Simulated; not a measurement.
What a change of settings does to a run on BeTe

The cell is the one relaxed in the Materials Project (mp-252), not relaxed further here; entries there can be hypothetical. The listed cell was then made from it by scaling, straining or moving an atom.

First run: DFT, r2SCAN, all-electron LAPW, scalar-relativistic.

Command: `dft run input.yaml --threads 1 --pin off --max-ram 2048MiB --backend cpu --events-out ev --progress --plain --runs-dir out` The run took about 21 s on 1 thread of a shared machine.

```yaml
crystal:
  lattice:
    - [0.0, 2.8314587876, 2.8314587876]
    - [2.8314587876, 0.0, 2.8314587876]
    - [2.8314587876, 2.8314587876, 0.0]
  atoms:
    - { symbol: Be, position: [0.0052976226, 0.0052976226, -0.0052976226] }
    - { symbol: Te, position: [0.25, 0.25, 0.25] }
kpoints:
  mp_grid: { grid: [8, 8, 8] }
scf:
  occupations: { method: fermi_dirac, width: 0.02 }
hamiltonian:
  xc: r2scan
  pseudopotentials: { kind: all_electron, lapw: { basis_error: 0.001 } }
output:
  forces: true
  stress: true
  eigenvalues: true
```

Result: converged; pressure -0.13 GPa; largest force 0.191 eV/Å; gap on the k mesh 2.29 eV; 6 SCF iterations.

Spin–orbit coupling is left out, though it moves levels of the heavy atoms by tenths of an eV or more.

A second input differs as follows:

```diff
@@ -11,4 +11,6 @@
 scf:
   occupations: { method: fermi_dirac, width: 0.02 }
+  mixing: { algorithm: anderson, beta: 0.005, ndim: 1 }
+  max_iter: 100
 hamiltonian:
   xc: r2scan
```

Question: Does the change harm the result?

Answer: Not here: the run converged; energy at zero smearing 0.0 meV/atom from the first run; pressure -0.13 GPa; largest force 0.191 eV/Å; gap on the k mesh 2.29 eV; 37 SCF iterations, so the odd setting did no harm in this case.
